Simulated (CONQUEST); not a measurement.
Runs of CONQUEST 1.3 on ZrSiTe. Symmetry: P4/nmm, No. 129, tetragonal system. The conventional cell has a = 3.690 Å, b = 3.690 Å, c = 9.560 Å, α = 90.00°, β = 90.00°, γ = 90.00°. Around Te (site symmetry 4mm) lie 4 Zr at 2.89 Å. Zr (site symmetry 4mm) is surrounded by 4 Si at 2.87 Å and 4 Te at 2.89 Å. Si (site symmetry -4m2) has 4 Si at 2.61 Å and 4 Zr at 2.87 Å as nearest neighbours. 

```tsv
task	level	potentials or basis	spin	cell	k mesh	smearing	other keys	gap on the mesh (eV)	pressure (GPa)	largest force (eV/Å)
single point	PBEsol	PseudoDojo NC PBEsol, DZP, grid cutoff 120 Ha	off	as given	7 × 7 × 3	fermi-dirac 0.05 eV	-	none	-1.3	(c)
single point	PBEsol	PseudoDojo NC PBEsol, SZP, grid cutoff 250 Ha	off	as given	7 × 7 × 3	methfessel-paxton of order 2 0.2 eV	Diag.GammaCentred = F; SC.LinearMixingFactor = 0.3	none	(a)	1.08
single point	revPBE+D2	PseudoDojo NC PBE, DZP, grid cutoff 100 Ha	off	volume scaled by 1.15	5 × 5 × 2	methfessel-paxton of order 1 0.2 eV	-	none	(b)	1.29
density of states	PBE+D2	PseudoDojo NC PBE, DZP, grid cutoff 80 Ha	off	atoms moved at random, drawn with an rms of 0.15 Å	5 × 5 × 2	fermi-dirac 0.027 eV	-	0.15	-	-
single point	BLYP	PseudoDojo NC PBEsol, SZ, grid cutoff 100 Ha	collinear, antiferromagnetic start	as given	5 × 5 × 2	methfessel-paxton of order 1 0.1 eV	-	none	12.2	1.24
```

**Question.** Estimate the missing entries.

**Answer.** (a) 0.4; (b) -10.0; (c) 1.11.

Caveats: the basis of atomic orbitals isn't converged, which shifts pressures, moduli and gaps; forces of over 1 eV/Å show positions far from the minimum, so gaps and moduli don't describe the material at rest (some runs); the atomic basis is small (some runs); the potentials were made for another functional, which shifts forces and pressure (some runs); pairwise dispersion overbinds metals, which lowers pressure and volume (some runs); spin-orbit coupling is left out, which moves the levels of the heavy elements (some runs); an odd mesh through Γ misses points on the zone boundary, where band edges often lie (some runs).

A k mesh can miss the band edges, and the runs leave out spin-orbit coupling on Te, Zr.

A gap of «none» marks a metal or a gap under the smearing width.

Cost: 5 timed runs behind this needed 26 s to 1.7 min of wall time each (median 49 s), on one thread of Intel Xeon 6975P-C (Granite Rapids) or Intel Xeon Platinum 8488C (Sapphire Rapids). Among them: BLYP single point, 26 s; revPBE+D2 single point, 49 s; PBEsol single point (2 runs), 1.7 min each. Launch command of the longest: `OMP_NUM_THREADS=1 Conquest`. The times give a sense of scale, and aren't a controlled comparison. The hosts were shared with other jobs, which can slow a run.
